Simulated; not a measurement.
La₃In: frozen-core PAW against all-electron methods

```xyz
4
Lattice="5.0854 0.0000 0.0000 0.0000 5.0854 0.0000 0.0000 0.0000 5.0854" Properties=species:S:1:pos:R:3 pbc="T T T"
La    0.0000    2.5427    2.5427
La    2.5427    0.0000    2.5427
La    2.5427    2.5427    0.0000
In    0.0000    0.0000    0.0000
```

Atom numbers follow the list: La1, La2, La3, In4.

The cell is COD entry 1538828, as deposited and not checked against the literature; nothing was relaxed.

No spin–orbit coupling, which matters for the heavy atoms here.

Methods: DFT, PBE, PAW with the program's default frozen-core files, scalar-relativistic; DFT, PBE, all-electron LAPW, scalar-relativistic.

For PAW: a Γ-centred 7×7×7 k mesh, Fermi–Dirac smearing of 0.08 eV, cutoff 420 eV, no spin polarisation. LAPW targets a basis error of 0.5 meV/atom. The runs share mesh, smearing and spin set-up. Plane-wave (PAW) pressures include the program's estimate of the Pulay term.

Stress and pressure are positive in compression.

Levels count from the Fermi level.

PAW results:

```csv
quantity,PAW
pressure (GPa),-0.14
highest filled level at X (eV),-0.533
lowest empty level at X (eV),0.606
highest filled level at R (eV),-1.088
lowest empty level at R (eV),0.264
highest filled level at Γ (eV),-0.829
lowest empty level at Γ (eV),0.798
```

What does full-potential LAPW give for the same quantities?


```tsv
quantity	LAPW
pressure (GPa)	-0.11
highest filled level at X (eV)	-0.534
lowest empty level at X (eV)	0.607
highest filled level at R (eV)	-1.090
lowest empty level at R (eV)	0.266
highest filled level at Γ (eV)	-0.831
lowest empty level at Γ (eV)	0.806
```

Time and hardware: of two timed runs behind this (inputs of 4 atoms), the shorter took 19 s of wall time and the longer 31 s, on one thread (processor not recorded). The program was a development build.
